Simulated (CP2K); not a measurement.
The system is P2Ru.

```xyz
6
Lattice="5.1169 0.0000 0.0000 0.0000 5.8915 0.0000 0.0000 0.0000 2.8709" Properties=species:S:1:pos:R:3 pbc="T T T"
Ru    2.5585    2.9457    1.4354
Ru    0.0000    0.0000    0.0000
P     1.7310    5.1415    1.4354
P     3.3859    0.7500    1.4354
P     4.2895    3.6957    0.0000
P     0.8274    2.1958    0.0000
```

Program: CP2K 2026.2. Alike in all runs: task band structure; no spin polarisation; cell as given; k mesh 5 × 5 × 9. Hardware: 4 MPI ranks on Intel(R) Xeon(R) Platinum 8259CL CPU @ 2.50GHz (Skylake/Cascade Lake), on a shared host.

Question: Order these runs on this cell by their wall time, lowest first.
A. level LDA; potentials or basis GTH_POTENTIALS Ru GTH-PADE-q16, P GTH-PADE-q5; TZVP-MOLOPT-PBE-GTH basis; smearing fermi-dirac 0.1 eV; EPS_DEFAULT 1.0E-9; NGRIDS 5; points a segment of the path (NPOINTS) 8; bands added on the path 2; CUTOFF of the grids 450 Ry
B. level r2SCAN; potentials or basis POTENTIAL_UZH Ru GTH-SCAN-q16, P GTH-SCAN-q5; TZVP-MOLOPT-SCAN-GTH basis; smearing fermi-dirac 0.05 eV; EPS_DEFAULT 1.0E-10; NGRIDS 4; points a segment of the path (NPOINTS) 10; bands added on the path 4; CUTOFF of the grids 675 Ry
C. level TB-mBJ; potentials or basis POTENTIAL_UZH Ru GTH-PBE-q16, P GTH-PBE-q5; TZVP-MOLOPT-PBE-GTH basis; smearing fermi-dirac 0.1 eV; EPS_DEFAULT 1.0E-10; NGRIDS 5; points a segment of the path (NPOINTS) 10; bands added on the path 4; CUTOFF of the grids 675 Ry

Answer: A (37 s), B (84 s), C (190 s).

Caveats: this is a model potential without an energy functional, so only levels have meaning (some runs).
